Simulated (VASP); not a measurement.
# MgSi (Cmcm) in VASP: a series of runs

The runs below take MgSi through electrostatic potential, single point, with PBEsol+D4, r2SCANh+D3(BJ), HSE03+D3.

Program: VASP 6.6.1. These are calculated values, not measurements. Logs are shortened: lines on timing, memory, paths and dates and some standing lists are left out, and cuts for length are marked.

### 1 The structure

It takes space group Cmcm (No. 63, orthorhombic). The conventional cell has a = 3.005 Å, b = 10.852 Å, c = 4.340 Å, α = 90.00°, β = 90.00°, γ = 90.00°. Si (site symmetry m2m) has 4 Si at 2.66 to 3.01 Å and 7 Mg at 2.83 to 3.00 Å as nearest neighbours. Mg (site symmetry m2m) has 7 Si at 2.83 to 3.00 Å and 6 Mg at 3.01 to 3.18 Å as nearest neighbours.

The cell comes from a database or a generator and needn't be the stable form of this composition.

### 2 Electrostatic potential, PBEsol+D4

INCAR reads:

```
PREC = Accurate
ENCUT = 200
EDIFF = 1E-7
ISMEAR = 1
SIGMA = 0.3
LREAL = False
LASPH = True
NELM = 80
ALGO = Fast
ISIF = 2
LWAVE = False
LCHARG = True
GGA = PS
IVDW = 13
LVHAR = True
NELMDL = 0
```

KPOINTS reads:

```
regular mesh
0
Gamma
  9 9 6
```

POSCAR reads:

```
MgSi
1.0
    1.5025120000     -5.4260160000      0.0000000000
    1.5025120000      5.4260160000      0.0000000000
    0.0000000000      0.0000000000      4.3401780000
Si Mg
2 2
Direct
    0.5706380000      0.4293620000      0.7500000000
    0.4293620000      0.5706380000      0.2500000000
    0.1683810000      0.8316190000      0.2500000000
    0.8316190000      0.1683810000      0.7500000000
```

Potentials or basis: VASP PAW PBE potentials, release 54 (Si, Mg).

On the command line:

```sh
cat potpaw_PBE.54/Si/POTCAR potpaw_PBE.54/Mg/POTCAR > POTCAR
mpirun -np 1 vasp_std > vasp.out
```

OUTCAR:

```text
PREC = Accurate
   ENCUT = 200
   EDIFF = 1E-7
   ISMEAR = 1
   LREAL = False
   LASPH = True
   NELM = 80
   ISIF = 2
   GGA = PS
   IVDW = 13
   NELMDL = 0

 ion  position               nearest neighbor table
   1  0.571  0.429  0.750-   2 2.66   2 2.66   4 2.83   3 2.84   3 2.84   3 2.84   3 2.84   4 3.00
                             4 3.00
   2  0.429  0.571  0.250-   1 2.66   1 2.66   3 2.83   4 2.84   4 2.84   4 2.84   4 2.84   3 3.00
                             3 3.00
   3  0.168  0.832  0.250-   2 2.83   1 2.84   1 2.84   1 2.84   1 2.84   2 3.00   2 3.00   4 3.18
                             4 3.18   4 3.18   4 3.18
   4  0.832  0.168  0.750-   1 2.83   2 2.84   2 2.84   2 2.84   2 2.84   1 3.00   1 3.00   3 3.18
                             3 3.18   3 3.18   3 3.18

  LATTYP: Found a base centered orthorhombic cell.
 ALAT       =     3.0050240000
 B/A-ratio  =     3.6112962825
 C/A-ratio  =     1.4443072668

  Lattice vectors:

 A1 = (   1.5025120000,  -5.4260160000,   0.0000000000)
 A2 = (   1.5025120000,   5.4260160000,   0.0000000000)
 A3 = (   0.0000000000,   0.0000000000,   4.3401780000)

Analysis of symmetry for initial positions (statically):
=====================================================================
 Subroutine PRICEL returns:
 Original cell was already a primitive cell.

 Routine SETGRP: Setting up the symmetry group for a
 base centered orthorhombic supercell.

 Subroutine GETGRP returns: Found  8 space group operations
 (whereof  4 operations were pure point group operations)
 out of a pool of  8 trial point group operations.

The static configuration has the point symmetry C_2h.
 The point group associated with its full space group is D_2h.

Analysis of symmetry for dynamics (positions and initial velocities):
=====================================================================
 Subroutine PRICEL returns:
 Original cell was already a primitive cell.

 Routine SETGRP: Setting up the symmetry group for a
 base centered orthorhombic supercell.

 Subroutine GETGRP returns: Found  8 space group operations
 (whereof  4 operations were pure point group operations)
 out of a pool of  8 trial point group operations.

The dynamic configuration has the point symmetry C_2h.
 The point group associated with its full space group is D_2h.

 Subroutine INISYM returns: Found  8 space group operations
 (whereof  4 operations are pure point group operations),
 and found     1 'primitive' translations

----------------------------------------------------------------------------------------

                                     Primitive cell

  volume of cell :      70.7679

  direct lattice vectors                    reciprocal lattice vectors
     1.502512000 -5.426016000  0.000000000     0.332776044 -0.092148641  0.000000000
     1.502512000  5.426016000  0.000000000     0.332776044  0.092148641  0.000000000
     0.000000000  0.000000000  4.340178000     0.000000000  0.000000000  0.230405297

  length of vectors
     5.630203544  5.630203544  4.340178000     0.345298809  0.345298809  0.230405297

  position of ions in fractional coordinates (direct lattice)
     0.570638000  0.429362000  0.750000000
     0.429362000  0.570638000  0.250000000
     0.168381000  0.831619000  0.250000000
     0.831619000  0.168381000  0.750000000

  ion indices of the primitive-cell ions
   primitive index   ion index
                 1           1
                 2           2
                 3           3
                 4           4

----------------------------------------------------------------------------------------

 KPOINTS: regular mesh

Automatic generation of k-mesh.
 Grid dimensions read from file:
 generate k-points for:    9    9    6

 Generating k-lattice:

  Cartesian coordinates                     Fractional coordinates (reciprocal lattice)
     0.036975116 -0.010238738  0.000000000     0.111111111  0.000000000  0.000000000
     0.036975116  0.010238738  0.000000000     0.000000000  0.111111111  0.000000000
     0.000000000  0.000000000  0.038400883     0.000000000  0.000000000  0.166666667

  Length of vectors
     0.038366534  0.038366534  0.038400883

  Shift w.r.t. Gamma in fractional coordinates (k-lattice)
     0.000000000  0.000000000  0.000000000

 Subroutine IBZKPT returns following result:
 ===========================================

 Found    100 irreducible k-points:

 Following reciprocal coordinates:
            Coordinates               Weight
  0.000000  0.000000  0.000000      1.000000
  0.111111  0.000000  0.000000      4.000000
  0.222222 -0.000000  0.000000      4.000000
  0.333333 -0.000000  0.000000      4.000000
  0.444444 -0.000000  0.000000      4.000000
  0.111111  0.111111  0.000000      2.000000
[... 16 lines left out ...]
 -0.333333  0.333333  0.000000      2.000000
  0.444444  0.444444  0.000000      2.000000
 [... further k-points ...]
   k-points           NKPTS =    100   k-points in BZ     NKDIM =    100   number of bands    NBANDS=     10
   number of dos      NEDOS =    301   number of ions     NIONS =      4
   total plane-waves  NPLWV =  15680
   dimension x,y,z NGX =    28 NGY =   28 NGZ =   20
   dimension x,y,z NGXF=    56 NGYF=   56 NGZF=   40
   ions per type =               2   2
   NGX,Y,Z   is equivalent  to a cutoff of   8.27,  8.27,  7.66 a.u.
   NGXF,Y,Z  is equivalent  to a cutoff of  16.54, 16.54, 15.32 a.u.
 SYSTEM =  unknown system
   PREC   = accura    normal or accurate (medium, high low for compatibility)
   ISTART =      0    job   : 0-new  1-cont  2-samecut
   ICHARG =      2    charge: 1-file 2-atom 10-const
   ISPIN  =      1    spin polarized calculation?
   LNONCOLLINEAR =      F non collinear calculations
   LSORBIT =      F    spin-orbit coupling
   LASPH  =      T    aspherical Exc in radial PAW
   ENCUT  =  200.0 eV  14.70 Ry    3.83 a.u.   6.49  6.49  5.00*2*pi/ulx,y,z
   NELM   =     80;   NELMIN=  2; NELMDL=  0     # of ELM steps
   EDIFF  = 0.1E-06   stopping-criterion for ELM
   LREAL  =      F    real-space projection
   EDIFFG = 0.1E-05   stopping-criterion for IOM
   NSW    =      0    number of steps for IOM
   IBRION =     -1    ionic relax: 0-MD 1-quasi-New 2-CG
   NFREE  =      0    steps in history (QN), initial steepest desc. (CG)
   ISIF   =      2    stress and relaxation
   ISYM   =      2    0-nonsym 1-usesym 2-fastsym
   POTIM  = 0.5000    time-step for ionic-motion
   TEBEG  =    0.0;   TEEND  =   0.0 temperature during run
   PSTRESS=    0.0 pullay stress
   NELECT =      12.0000    total number of electrons
   NUPDOWN=      -1.0000    fix difference up-down
   EMIN   =  10.00;   EMAX   =-10.00  energy-range for DOS
   EFERMI =   0.00;   METHOD = LEGACY
   ISMEAR =     1;   SIGMA  =   0.30  broadening in eV -4-tet -1-fermi 0-gaus
   EFERMI_NEDOS =   21; number of points for ismear=-14 and -15
   IALGO  =     68    algorithm
   IMIX   =      4    mixing-type and parameters
     AMIX     =   0.40;   BMIX     =  1.00
     AMIX_MAG =   1.60;   BMIX_MAG =  1.00
  volume/ion in A,a.u.               =      17.69       119.39
  Fermi-wavevector in a.u.,A,eV,Ry     =   0.906128  1.712334 11.171317  0.821069
  Thomas-Fermi vector in A             =   2.029779
   LORBIT       =      0    0 simple, 1 ext, 2 COOP (PROOUT), +10 PAW based schemes
   GGA     = PS    functional components
   LHFCALC =     F    Hartree Fock is set to
   AEXX    =    0.0000 exact exchange contribution
   IVDW    =    13    specifies the selected vdW correction
   LEPSILON=     F    determine dielectric tensor
   LRPA    =     F    only Hartree local field effects (RPA)
 non-spin polarized calculation
 RMM-DIIS sequential band-by-band and
 Methfessel and Paxton  Order N= 1 SIGMA  =   0.30
  energy-cutoff  :      200.00
  volume of cell :       70.77
 maximum number of plane-waves:       478
 NGX is ok and might be reduce to    28
   NGX = 13   NGY = 13   NGZ = 11

 number of electron      11.9999993 magnetization

 Free energy of the ion-electron system (eV)
  ---------------------------------------------------
  ext. energy  EPLUGINS =         0.00000000
  ---------------------------------------------------
  free energy    TOTEN  =       -14.65520085 eV

  energy without entropy =      -14.65202274  energy(sigma->0) =      -14.65414148

 E-fermi :   5.8381     XC(G=0):  -9.8754

 val. band max:        5.8168214570   @ k =   0.4444  -0.0000   0.5000
 cond. band min:       5.8563863352   @ k =   0.1111   0.1111   0.1667
 fundamental gap:      0.0395648782
 Fermi energy:         5.8381369473

 k-point     1 :       0.0000    0.0000    0.0000
  band No.  band energies     occupation
      1      -5.4951      2.00000
      2      -1.0360      2.00000
      3       0.8978      2.00000
      4       1.9681      2.00000
      5       3.5598      2.00000
      6       6.6685     -0.00064
      7       8.0783     -0.00000
      8       8.3589     -0.00000
      9       8.6227     -0.00000
     10       9.3460     -0.00000

 k-point     2 :       0.1111    0.0000    0.0000
  band No.  band energies     occupation
      1      -5.2979      2.00000
      2      -0.9367      2.00000
      3       1.1808      2.00000
      4       2.1399      2.00000
      5       3.7566      2.00000
      6       6.7184     -0.00027
      7       7.2252     -0.00000
      8       8.1713     -0.00000
      9       8.6772     -0.00000
     10       9.1261     -0.00000

 k-point     3 :       0.2222   -0.0000    0.0000
  band No.  band energies     occupation
      1      -4.7168      2.00000
      2      -0.6004      2.00000
      3       1.9694      2.00000
      4       2.6397      2.00000
      5       4.3023      2.00000
      6       4.6899      2.00000
      7       6.9389     -0.00000
      8       7.2473     -0.00000
      9       8.2292     -0.00000
     10       9.5090     -0.00000
[... 248 lines left out ...]
 k-point    23 :      -0.3333    0.3333    0.0000
  band No.  band energies     occupation
      1      -5.2199      2.00000
      2      -2.3842      2.00000
      3       2.1942      2.00000
      4       2.5787      2.00000
      5       4.0944      2.00000
      6       5.2016      2.01058
      7       6.5299     -0.00527
      8       9.1892     -0.00000
      9       9.5178     -0.00000
     10      11.1290     -0.00000

 k-point    24 :       0.4444    0.4444    0.0000
  band No.  band energies     occupation
      1      -4.9151      2.00000
      2      -2.5252      2.00000
      3       2.4502      2.00000
      4       3.2623      2.00000
      5       4.2807      2.00000
      6       5.0522      2.00133
      7       6.9783     -0.00000
      8       7.2056     -0.00000
      9       8.3395     -0.00000
     10      10.8216     -0.00000

 [... further k-points ...]

------------------------ aborting loop because EDIFF is reached ----------------------------------------

  DFT-D4 for vdW energy calculation

  Edisp (eV):   -0.50793

  FORCE on cell =-STRESS in cart. coord.  units (eV):
  Direction    XX          YY          ZZ          XY          YZ          ZX
  --------------------------------------------------------------------------------------
  -------------------------------------------------------------------------------------
  Total      -1.42257    -1.25924    -0.73513     0.00000     0.00000     0.00000
  in kB     -32.20671   -28.50906   -16.64316     0.00000     0.00000     0.00000
  external pressure =      -25.79 kB  Pullay stress =        0.00 kB

 VOLUME and BASIS-vectors are now :
 -----------------------------------------------------------------------------
  energy-cutoff  :      200.00
  volume of cell :       70.77
      direct lattice vectors                 reciprocal lattice vectors
     1.502512000 -5.426016000  0.000000000     0.332776044 -0.092148641  0.000000000
     1.502512000  5.426016000  0.000000000     0.332776044  0.092148641  0.000000000
     0.000000000  0.000000000  4.340178000     0.000000000  0.000000000  0.230405297

 POSITION                                       TOTAL-FORCE (eV/Angst)
 -----------------------------------------------------------------------------------
      1.50251     -0.76657      3.25513         0.000000      0.138155     -0.000000
      1.50251      0.76657      1.08504         0.000000     -0.138155     -0.000000
      1.50251      3.59874      1.08504         0.000000      0.168446      0.000000
      1.50251     -3.59874      3.25513         0.000000     -0.168446     -0.000000
 -----------------------------------------------------------------------------------
    total drift:                                0.000000      0.000000     -0.000000

  FREE ENERGIE OF THE ION-ELECTRON SYSTEM (eV)
  ---------------------------------------------------
  free  energy   TOTEN  =       -15.1631347909 eV

  energy  without entropy=      -15.1599566818  energy(sigma->0) =      -15.16207542
```

Run time: 14 s. Hardware: 1 thread of Intel Xeon 6975P-C (Granite Rapids), shared host; peak memory 0.14 GiB.

The run converged, but a check on its numbers failed (symmetry, net force, bounds or a known fault of this set-up), so they aren't taken as properties of the crystal.

Caveat: the cutoff lies under the usual one of these potentials, so the numbers hold a large basis-set error; the PAW data sets were made with another functional, which shifts forces and pressure a little; pairwise dispersion overbinds metals, which lowers pressure and volume.

### 3 Single point, r2SCANh+D3(BJ)

POSCAR reads:

```
MgSi
5.6302
    0.266866541153     -0.963734147988      0.000000000000
    0.266866541153      0.963734147988      0.000000000000
    0.000000000000      0.000000000000      0.770874569287
Si Mg
2 2
Direct
    0.5706380000      0.4293620000      0.7500000000
    0.4293620000      0.5706380000      0.2500000000
    0.1683810000      0.8316190000      0.2500000000
    0.8316190000      0.1683810000      0.7500000000
```

INCAR.step1 reads:

```
SYSTEM = MgSi
  PREC = Accurate
  ENCUT = 520
  EDIFF = 1E-5
  ISMEAR = 0
  SIGMA = 0.1
  LREAL = .FALSE.
  LASPH = .TRUE.
  NELM = 100
  ALGO = Normal
  ISIF = 2
  LWAVE = .TRUE.
  NBANDS = 14
  GGA = PE
```

INCAR.step2 reads:

```
SYSTEM = MgSi
  PREC = Accurate
  ENCUT = 520
  EDIFF = 1E-6
  ISMEAR = 0
  SIGMA = 0.1
  LREAL = .FALSE.
  LASPH = .TRUE.
  NELM = 100
  ALGO = Normal
  ISIF = 2
  LWAVE = .FALSE.
  LCHARG = .TRUE.
  METAGGA = R2SCAN
  LHFCALC = .TRUE.
  AEXX = 0.1
  LMIXTAU = .TRUE.
  PRECFOCK = Fast
  IVDW = 12
  VDW_S6 = 1.0
  VDW_S8 = 1.1236
  VDW_A1 = 0.4709
  VDW_A2 = 5.9157
  LELF = .TRUE.
  LVHAR = .TRUE.
  NBANDS = 14
  ISTART = 1
```

KPOINTS reads:

```
Automatic mesh
0
G
  5 5 3
  0 0 0
```

Potentials or basis: VASP PAW PBE potentials, release 64 (Si, Mg).

On the command line:

```sh
cat potpaw_PBE.64/Si/POTCAR potpaw_PBE.64/Mg/POTCAR > POTCAR
cp INCAR.step1 INCAR
mpirun -np 1 vasp_std > vasp.out
cp INCAR.step2 INCAR
mpirun -np 1 vasp_std > vasp.out
```

Run time: 5.7 min. Hardware: 1 thread of Intel Xeon 6975P-C (Granite Rapids), shared host; peak memory 0.25 GiB.

The run converged. Its results:

```yaml
Free_energy: -25.8458 eV
Pressure: -4.0 GPa
Largest_force: 0.306 eV/Å
Band_gap_on_the_k_mesh: none (metal or under the smearing width)
Dispersion_energy_per_atom: -0.195 eV
```

Forces in eV/Å, atoms in the order of the input:
```
Si   0.000  0.306  0.000
Si   0.000 -0.306  0.000
Mg   0.000  0.257  0.000
Mg   0.000 -0.257  0.000
```

Stress tensor (GPa, compression positive):
```
-0.66  0.00  0.00
 0.00 -3.77  0.00
 0.00  0.00 -7.66
```

Levels at points of the mesh, in eV from the Fermi level:
```
           k point  band 2  band 3  band 4  band 5  band 6  band 7  band 8  band 9  band 10  band 11
(0.00, 0.00, 0.00)   -7.75   -5.67   -4.46   -2.54    1.06    2.73    2.90    3.34     4.04     6.69
```

Caveat: the k mesh is coarse (spacing up to 0.48 Å⁻¹), so the values aren't converged, least of all with exact exchange; the PAW data sets were made with another functional, which shifts forces and pressure a little; pairwise dispersion overbinds metals, which lowers pressure and volume.

### 4 Single point, HSE03+D3 (cell strained at random at fixed volume)

POSCAR reads:

```
MgSi
1.0
    1.4185810000     -5.4051170000     -0.0381770000
    1.5710630000      5.4473410000      0.0272360000
   -0.0158020000      0.0261610000      4.3634180000
Si Mg
2 2
Cartesian
    1.4721994765     -0.7258631782      3.2624723565
    1.5016425235      0.7942481782      1.0900046435
    1.5414374284      3.6265335195      1.1070761936
    1.4324045716     -3.5581485195      3.2454008064
```

INCAR.step1: that of step 3 with these lines changed.

```diff
@@ -4,3 +4,3 @@
   EDIFF = 1E-5
-  ISMEAR = 0
+  ISMEAR = -1
   SIGMA = 0.1
@@ -12,2 +12,3 @@
   LWAVE = .TRUE.
+  LCHARG = .FALSE.
   NBANDS = 14
```

INCAR.step2 reads:

```
SYSTEM = MgSi
  PREC = Accurate
  ENCUT = 520
  EDIFF = 1E-6
  ISMEAR = -1
  SIGMA = 0.1
  LREAL = .FALSE.
  LASPH = .TRUE.
  NELM = 100
  ALGO = Normal
  ISIF = 2
  LWAVE = .FALSE.
  LCHARG = .FALSE.
  GGA = PE
  LHFCALC = .TRUE.
  HFSCREEN = 0.3
  PRECFOCK = Fast
  IVDW = 11
  VDW_S6 = 1.0
  VDW_S8 = 1.0156
  VDW_SR = 1.3944
  VDW_SR8 = 1.0
  NBANDS = 14
  ISTART = 1
```

KPOINTS is that of step 3.

On the command line:

```sh
cat potpaw_PBE.64/Si/POTCAR potpaw_PBE.64/Mg/POTCAR > POTCAR
cp INCAR.step1 INCAR
mpirun -np 1 vasp_std > vasp.out
cp INCAR.step2 INCAR
mpirun -np 1 vasp_std > vasp.out
```

Run time: 11 min. Hardware: 1 thread of Intel Xeon 6975P-C (Granite Rapids), shared host; peak memory 0.36 GiB.

Results (log left out):

| Quantity | Value |
| --- | --- |
| Free energy | -15.6765 eV |
| Pressure | -3.3 GPa |
| Largest force | 0.156 eV/Å |
| Band gap on the k mesh | none (metal or under the smearing width) |
| Dispersion energy per atom | -0.252 eV |

Forces on the atoms (eV/Å):
```
Si  -0.016  0.128 -0.036
Si   0.016 -0.128  0.036
Mg   0.009  0.155  0.011
Mg  -0.009 -0.155 -0.011
```

Stress tensor (GPa, compression positive):
```
-3.01 -0.68  0.02
-0.68 -2.47  0.26
 0.02  0.26 -4.32
```

Levels at points of the mesh, in eV from the Fermi level:
```tsv
k point	band 4	band 5	band 6	band 7	band 8	band 9
(0.00, 0.00, 0.00)	-4.35	-2.52	0.87	2.36	2.76	3.03
```

Caveat: the k mesh is coarse (spacing up to 0.48 Å⁻¹), so the values aren't converged, least of all with exact exchange; the PAW data sets were made with another functional, which shifts forces and pressure a little; pairwise dispersion overbinds metals, which lowers pressure and volume.
